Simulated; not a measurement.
The system is TiAu.

```
Au Ti
1.0
     4.61507    0.00000    0.00000
     0.00000    2.95519    0.00000
     0.00000    0.00000    4.94751
Au Ti
2 2
Direct
  0.75000 0.50000 0.67589
  0.25000 0.50000 0.32411
  0.75000 0.00000 0.17981
  0.25000 0.00000 0.82019
```

The cell is a database's computed one.

Program: an electronic-structure code. Alike in all runs: potentials or basis built-in PAW; cell as given. Hardware: 2 threads of AMD EPYC 9R45 96-Core Processor (Zen 5), on a shared host.

Q: Order these runs on this cell by their wall time, lowest first.
A. task single point; level PBE; spin off; k mesh 6 × 9 × 6; cutoff (eV) 420; smearing gaussian 0.015 eV
B. task band structure; level r2SCAN; spin SOC, no magnetisation; k mesh 5 × 7 × 5; cutoff (eV) 500; smearing fermi-dirac 0.05 eV; points for each segment of the path 14
C. task band structure; level r2SCAN; spin off; k mesh 6 × 9 × 6; cutoff (eV) 500; smearing fermi-dirac 0.05 eV; points for each segment of the path 14

A: A (1.6 s), C (6.8 s), B (61 s).
